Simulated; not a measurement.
**P2W: convergence with smearing width**

P2W:

```
W P
1.0
     4.25000   -1.58400    0.00000
     4.25000    1.58400    0.00000
    -3.66134    0.00000    6.50659
W P
2 4
Direct
  0.15608 0.15410 0.71037
  0.83297 0.84523 0.29204
  0.41887 0.37633 0.60737
  0.60125 0.59774 0.40243
  0.87343 0.85596 0.97197
  0.14008 0.14489 0.02218
```

The cell isn't the ideal one: atoms moved at random, drawn with an rms of 0.05 Å.

| Item | Value |
| --- | --- |
| Program | unnamed code |
| Task | convergence study |
| Functional | LDA |
| Potentials or basis | JTH PAW |
| Cutoff | 1290 eV (not typed: the program's choice for these potentials) |
| k mesh | 7 × 7 × 3 |
| Occupations | cold, width 0.3 eV |
| Spin | no spin polarisation |

These are the settings of the first run; the series varies smearing width, with any setting tied to it.

Hardware: 2 threads of Arm Neoverse V2, on a shared host.

| smearing width | energy less the tightest run, at zero smearing (meV/atom) | largest force (eV/Å) | SCF cycles | CPU time (s) | peak memory (GiB) |
| --- | --- | --- | --- | --- | --- |
| 0.3 eV | 0.65 | 1.065 | 9 | 68 | 1 |
| 0.2 eV | 0.27 | 1.062 | 9 | 68 | 1 |
| 0.15 eV | 0.03 | 1.065 | 9 | 68 | 1 |
| 0.1 eV | -0.02 | 1.068 | 9 | 68 | 1 |
| 0.05 eV | 0.01 | 1.051 | 8 | 65 | 1 |
| 0.025 eV | 0.00 | 1.034 | 7 | 61 | 1 |
| 0.01 eV | 0.00 | 1.025 | 7 | 62 | 1 |
| 0.005 eV | 0.00 | 1.025 | 9 | 94 | 1 |

Against the tightest run, the energy stays within 1 meV/atom from 0.3 eV on; the largest force stays within 0.005 eV/Å from 0.01 eV on. Narrower smearing needs a denser k mesh, so at a fixed mesh the narrowest width isn't the most accurate. The tightest run that finished is the yardstick and may itself not be fully converged.

Spin-orbit coupling is left out, which matters for the levels of W.
